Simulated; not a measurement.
# CuTe: the band gap up the ladder of functionals

How large is the gap of the known phase of CuTe (Pmmn) with 4 atoms a cell, if it has one, with PBE, r2SCAN, HSE06? One geometry serves all levels.

Program: an electronic-structure code. PAW datasets, plane waves. No spin polarisation and no zero-point or thermal motion.

## Step 1: The cell

The cell was relaxed beforehand with r2SCAN+rVV10.

The symmetry is Pmmn (No. 59, orthorhombic); conventional cell a = 3.148 Å, b = 3.994 Å, c = 7.170 Å, 22.54 Å³ an atom. Near Cu stand 4 Te at 2.59–2.73 Å and 4 Cu at 2.61 Å; near Te stand 4 Cu at 2.59–2.73 Å.

Coordinates:

```cif
data_structure
_symmetry_space_group_name_H-M 'Pmmn:1'
_symmetry_Int_Tables_number 59
_cell_length_a 3.1484
_cell_length_b 3.9940
_cell_length_c 7.1698
_cell_angle_alpha 90.000
_cell_angle_beta 90.000
_cell_angle_gamma 90.000
_cell_volume 90.16
loop_
_atom_site_label
_atom_site_type_symbol
_atom_site_symmetry_multiplicity
_atom_site_Wyckoff_symbol
_atom_site_fract_x
_atom_site_fract_y
_atom_site_fract_z
_atom_site_occupancy
Cu1 Cu 2 b 0.00000 0.50000 0.45998 1
Te1 Te 2 a 0.00000 0.00000 0.22955 1
```

## Step 2: Band structure with PBE

input.yaml reads:

```yaml
crystal:
  lattice:
    - [3.1484232162, 0.0, 0.0]
    - [0.0, 3.9940359276, 0.0]
    - [0.0, 0.0, 7.1698051174]
  atoms:
    - { symbol: Cu, position: [0.0, 0.5, 0.4599830626] }
    - { symbol: Cu, position: [0.5, 0.0, 0.5400169374] }
    - { symbol: Te, position: [0.0, 0.0, 0.2295539] }
    - { symbol: Te, position: [0.5, 0.5, 0.7704461] }
kpoints:
  mp_grid: { grid: [8, 6, 4] }
  band_path:
    path:
      - [[0.0, 0.0, 0.0], [0.5, 0.0, 0.0], [0.5, 0.5, 0.0], [0.0, 0.5, 0.0], [0.0, 0.0, 0.0], [0.0, 0.0, 0.5], [0.5, 0.0, 0.5], [0.5, 0.5, 0.5], [0.0, 0.5, 0.5], [0.0, 0.0, 0.5]]
      - [[0.5, 0.0, 0.0], [0.5, 0.0, 0.5]]
      - [[0.0, 0.5, 0.0], [0.0, 0.5, 0.5]]
      - [[0.5, 0.5, 0.0], [0.5, 0.5, 0.5]]
    npoints: 10
hamiltonian:
  xc: pbe
scf:
  occupations: { method: fermi_dirac, width: 0.02 }
  n_extra_bands: 5
output:
  forces: true
  stress: true
  eigenvalues: true
```

Command:

```sh
> dft run input.yaml --threads 4 --pin off --max-ram 7372MiB --backend cpu --events-out ev --progress --plain --runs-dir out
```

What it wrote:

```text
Warning: RAYON_NUM_THREADS=4 ignored (pool sized by the plan → 4); use --threads N
scf.n_extra_bands = 5 over 35 filled bands (N_el = 70.0): the run solves 40 bands
Engine: dft, x86_64-unknown-linux-gnu
Pseudopotentials: kind: paw
Pseudopotential: Cu, paw, valence charge 19, recommended cutoff 420 eV (normal), Cu.paw
Pseudopotential: Te, paw, valence charge 16, recommended cutoff 420 eV (normal), Te.paw
Functional definition: PBE
  parameter kappa = 0.804
  parameter beta = 0.06672455060314922
  exchange = pbe_x(kappa = kappa, mu = beta*pi^2/3)
  correlation = pbe_c(beta = beta)
Crystal: 4 atoms, lattice volume = 90.160 Å³
Basis set: ecut = 420 eV, 1777 PW (Γ), exchange–correlation on 48×54×96 points (8 copies of the dense FFT grid, shifted against one another)
Bands: 40, of which v1, the nominal top of the filled ones, is band 35 counted from 1 (34 counted from 0)
Symmetry: 8 space group operations
Space group: Pmmn (ITA 59), of the structure as read, at distance tolerance 4.5e-5 Å
k-points: 60 of 192
Non-local potential: Cu, projectors of the file, l = 0: 3, l = 1: 2, l = 2: 3, l = 3: 1
Non-local potential: Te, projectors of the file, l = 0: 2, l = 1: 2, l = 2: 2, l = 3: 2
PAW form: soft (Blöchl's): semilocal exchange-correlation on the pseudo side does not see the compensation charge
PAW one-centre angular grid: Cu, 590 points (default); XC on 64 Gauss nodes
PAW one-centre angular grid: Te, 590 points (default); XC on 64 Gauss nodes
Initial density: superposition of atomic densities (neutral atoms: chi_scale 0, normalization atom), corrected by the library's trained network
Initial wavefunctions: pseudopotential atomic-orbital guess
Functional: x = pbe(κ = 0.804, μ = 0.2195149727645171), c = pbe(β = 0.06672455060314922)
SCF iter   1: F=—  HF=-27210.520821 eV  |F-HF|=—  |Δ(HF+E_count)|=         —  Δρ=1.98e-3  dr2=7.10e-3  ethr=1.77e-3  ⟨swp⟩=7.2  Hψ=9634  notcnv=0
preconditioner: auto → LDOS  [metal: Δε(μ)=0.003 eV  Ē_g=7.575 eV  σ=0.020 eV  W_gap=0.04  n_scr=24 (ndim 8)  ℏωp=22.8 eV  f_vac=0.102  D(μ)=2.14/eV (n_scr^D=12)  β→1.0]
SCF iter   2: F=—  HF=-27210.521371 eV  |F-HF|=—  |Δ(HF+E_count)|=   5.50e-4  Δρ=2.13e-3  dr2=4.17e-3  ethr=1.01e-5  ⟨swp⟩=2.8  Hψ=4851  notcnv=0  defer=51
SCF iter   3: F=—  HF=-27210.520773 eV  |F-HF|=—  |Δ(HF+E_count)|=   5.98e-4  Δρ=1.61e-3  dr2=1.54e-3  ethr=5.95e-6  ⟨swp⟩=2.1  Hψ=4576  notcnv=0  defer=51
SCF iter   4: F=—  HF=-27210.520330 eV  |F-HF|=—  |Δ(HF+E_count)|=   4.43e-4  Δρ=2.35e-4  dr2=9.54e-5  ethr=2.21e-6  ⟨swp⟩=2.0  Hψ=3274  notcnv=0  defer=51
SCF iter   5: F=—  HF=-27210.520288 eV  |F-HF|=—  |Δ(HF+E_count)|=   4.23e-5  Δρ=5.69e-5  dr2=4.28e-6  ethr=1.36e-7  ⟨swp⟩=2.0  Hψ=3962  notcnv=0  defer=51
SCF iter   6: F=—  HF=-27210.520289 eV  |F-HF|=—  |Δ(HF+E_count)|=   1.25e-6  Δρ=3.54e-5  dr2=1.41e-6  ethr=6.11e-9  ⟨swp⟩=2.0  Hψ=3900  notcnv=0  defer=51
SCF iter   7: F=—  HF=-27210.520289 eV  |F-HF|=—  |Δ(HF+E_count)|=   1.23e-7  Δρ=1.35e-5  dr2=1.26e-7  ethr=2.01e-9  ⟨swp⟩=2.0  Hψ=3013  notcnv=0  defer=51
SCF iter   8: F=-27210.520289 eV  HF=-27210.520289 eV  |F-HF|=7.66e-9  |Δ(HF+E_count)|=   5.72e-9  Δρ=3.44e-6  dr2=8.46e-9  ethr=1.43e-10  ⟨swp⟩=6.3  Hψ=8466  notcnv=0
SCF 1 converged in 8 iterations: F = -27210.520289 eV  dr2 = 8.46e-9
NSCF: frozen V_eff on 124 k-points
SCF converged after 8 iterations
Free energy (F): -27210.520289 eV
Harris-Foulkes:  -27210.520289 eV  (|F-HF|=7.66e-9)
Internal energy: -27210.517570 eV  (E = F + TS)
E sigma→0 (E₀):  -27210.518930 eV
Entropy (-TS):   -0.002719 eV (-0.680 meV/atom)
Fermi energy:    11.001480 eV
--- Per-component energies (eV) ---
  E_band       = -1397.751975
  E_kinetic    = 962.259863
  E_local      = -16005.150801  (includes V_loc(G=0)·N_el)
  E_nonlocal   = 168.644511
  E_hartree    = 7796.904125
  E_xc         = -427.142751
  E_vxc        = -438.702611  (∫ρ·V_xc dr)
  E_paw        = -12658.657623  (= ΣΔE_a)
  E_vpaw       = -1678.622970  (= ΣTr[D̂ρ^β])
  E_aug_tail   = 0.000166  (compensation charges beyond the density's cutoff)
  E_ewald      = -7047.375059
  E_smearing   = -0.002719  (= −TS)
  E_closure    = -0.000000  (closes the sum)
  Σ components = -27210.520289   (vs F -27210.520289, Δ=0.00e0)
--- Forces (eV/Å), atoms counted from 1 ---
  atom   1  Cu     0.00000000    -0.00000000    -0.04563473
  atom   2  Cu     0.00000000     0.00000000     0.04563473
  atom   3  Te     0.00000000    -0.00000000    -0.26560264
  atom   4  Te     0.00000000     0.00000000     0.26560264
  max |Σ_I F_I| component: 0.00e0 eV/Å
--- Stress (GPa, compression-positive) ---
        2.274304       0.000000      -0.000000
        0.000000       3.069117       0.000000
       -0.000000       0.000000       3.253901
  P = ⅓ Tr σ = 2.8658 GPa (28.658 kbar)
--- Band table (eV; the first three rows and the last of 60) ---
  k-point 0: bands = ["-101.5725", "-101.5656", "-59.0078", "-58.9892", "-58.9860", "-58.9582", "-58.9070", "-58.8789", "-26.1822", "-26.1822", "-26.1123", "-26.1115", "-26.0924", "-26.0921", "-26.0253", "-26.0237", "-26.0187", "-26.0184", "-2.1569", "-1.2297", "4.3424", "6.6673", "6.8343", "7.5606", "7.8998", "7.9036", "7.9317", "8.0249", "8.4925", "8.7430", "8.8928", "9.2570", "9.8820", "11.3078", "12.7010", "12.8361", "13.8444", "14.2002", "14.9842", "15.9544"]
  k-point 1: bands = ["-101.5725", "-101.5656", "-59.0078", "-58.9892", "-58.9860", "-58.9582", "-58.9070", "-58.8789", "-26.1822", "-26.1822", "-26.1123", "-26.1115", "-26.0924", "-26.0921", "-26.0252", "-26.0237", "-26.0187", "-26.0184", "-2.0637", "-1.3758", "4.6817", "6.4632", "6.8025", "7.5606", "7.7092", "7.9864", "8.0225", "8.1015", "8.4925", "8.7427", "8.9617", "9.2570", "9.3121", "11.0467", "12.9389", "13.4584", "13.9753", "14.0394", "15.4414", "15.6011"]
  k-point 2: bands = ["-101.5726", "-101.5656", "-59.0078", "-58.9893", "-58.9860", "-58.9582", "-58.9070", "-58.8789", "-26.1822", "-26.1822", "-26.1123", "-26.1116", "-26.0923", "-26.0922", "-26.0252", "-26.0238", "-26.0186", "-26.0185", "-1.9069", "-1.5832", "5.2138", "6.0417", "6.7734", "7.5606", "7.6191", "8.0201", "8.0357", "8.2378", "8.4925", "8.7441", "8.8640", "9.0505", "9.2570", "10.7929", "13.0780", "13.8454", "13.8693", "14.2595", "15.6539", "15.9620"]
  k-point 59: bands = ["-101.5689", "-101.5689", "-58.9884", "-58.9884", "-58.9874", "-58.9874", "-58.8912", "-58.8912", "-26.1322", "-26.1322", "-26.1126", "-26.1126", "-26.1089", "-26.1089", "-26.0237", "-26.0237", "-26.0131", "-26.0131", "0.7599", "0.7599", "5.3442", "5.3442", "7.0538", "7.0538", "7.5231", "7.5231", "7.7975", "7.7975", "8.1741", "8.1741", "8.8305", "8.8305", "9.0932", "9.0932", "9.5895", "9.5895", "14.4915", "14.4915", "14.6917", "14.6917"]
```

It took 4.2 s on 4 threads of Intel Xeon Platinum 8488C (Sapphire Rapids), shared host; peak memory 0.58 GiB.

Band energies at the special points (eV, zero at the top of v, the last band that the electrons fill by count):

```
point    v−1      v      c    c+1
    Γ  -2.69  -1.30  -1.16  -0.15
    X  -4.33  -2.32  -2.32   0.13
    S  -4.69  -4.63  -4.63  -0.60
    Y  -5.10   0.00   0.00   0.98
    Z  -3.20  -0.92  -0.15  -0.13
    U  -3.73  -2.31  -2.31  -1.42
    R  -4.90  -4.41  -4.41   0.49
    T  -4.72  -1.33  -1.33   0.01
```

Bands v and c along the path (eV from the top of v):

```
distance (1/Å)  point      v      c
          0.00      Γ  -1.30  -1.16
          0.50         -3.40  -2.33
          1.00      X  -2.32  -2.32
          1.39         -3.87  -3.87
          1.78      S  -4.63  -4.63
          2.28         -3.81  -3.81
          2.78      Y   0.00   0.00
          3.18         -0.71   0.17
          3.57      Γ  -1.30  -1.16
          3.79         -1.06  -0.54
          4.01      Z  -0.92  -0.15
          4.51         -3.57  -2.76
          5.00      U  -2.31  -2.31
          5.40         -3.58  -3.58
          5.79      R  -4.41  -4.41
          6.29         -3.60  -3.60
          6.79      T  -1.33  -1.33
          7.18         -0.51  -0.42
          7.58      Z  -0.92  -0.15
          7.58      X  -2.32  -2.32
          7.75         -2.32  -2.32
          7.97         -2.31  -2.31
          8.01      U  -2.31  -2.31
          8.01      Y   0.00   0.00
          8.15          0.00   0.00
          8.36         -1.16  -1.16
          8.45      T  -1.33  -1.33
          8.45      S  -4.63  -4.63
          8.54         -4.60  -4.60
          8.76         -4.44  -4.44
          8.89      R  -4.41  -4.41
```

With PBE the last filled band overlaps the next by 4.63 eV, so there is no gap.

[end of part 1 of 2]
